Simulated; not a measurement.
Runs of the program on AlAu. Symmetry: Pm-3m, No. 221, cubic system. The conventional cell has a = 3.224 Å, b = 3.224 Å, c = 3.224 Å, α = 90.00°, β = 90.00°, γ = 90.00°. Au (site symmetry m-3m) has 8 Al at 2.79 Å as nearest neighbours. Al (site symmetry m-3m) has 8 Au at 2.79 Å as nearest neighbours. The cell comes from a database or a generator and needn't be the stable form of this composition.

```csv
task,level,cell,cutoff (eV),points for each segment of the path,gap on the mesh (eV),pressure (GPa),relaxed volume (Å³/atom)
band structure,HSE03,as given,420,4,none,-5.7,-
single point,B3LYP,as given,420,-,none,-0.8,-
relaxation of cell and atoms,HSE03,relaxed,420,-,none,0.0,16.03
single point,PBE0,as given,420,-,none,(b),-
relaxation of cell and atoms,B3LYP,relaxed,420,-,none,0.0,16.65
single point,r2SCANh,as given,500,-,none,(a),-
single point,r2SCAN50,as given,500,-,none,-9.8,-
single point,HF,as given,420,-,none,0.6,-
```

Alike in all rows: potentials or basis built-in PAW; no spin polarisation; k mesh 4 × 4 × 4; smearing fermi-dirac 0.05 eV; the mesh is coarse, so values aren't converged.

Question: Estimate the missing entries.

Answer: (a) -7.3; (b) -6.1.

Caveats: all runs use coarse meshes; the PAW data sets come from PBE, with cores solved anew for the run's functional, which leaves a small shift of forces and pressure; the thresholds are loose for stress (some runs); the plane-wave basis is chosen anew once the cell has moved, so the energies of steps on either side of that aren't comparable (some runs); spin-orbit coupling is left out, which moves the levels of the heavy elements (some runs).

A k mesh can miss the band edges, and the runs leave out spin-orbit coupling on Au.

A gap of «none» marks a metal or a gap under the smearing width.

Time and hardware: 8 timed runs behind this (inputs of 2 atoms) needed 10 s to 2 min of wall time each (median 34 s), on 2 threads of AMD EPYC 7571 or AMD EPYC 7R13 (Zen 3), plus one NVIDIA H100 GPU for 6 of the runs. For example: PBE0 single point, 10 s on one NVIDIA H100 GPU, with 2 threads; r2SCANh single point, 24 s on one NVIDIA H100 GPU, with 2 threads; HF single point, 61 s on one NVIDIA H100 GPU, with 2 threads; HSE03 band structure, 2 min on 2 threads. Each time covers all that its run computed. The hosts were shared with other jobs. The program was a development build.
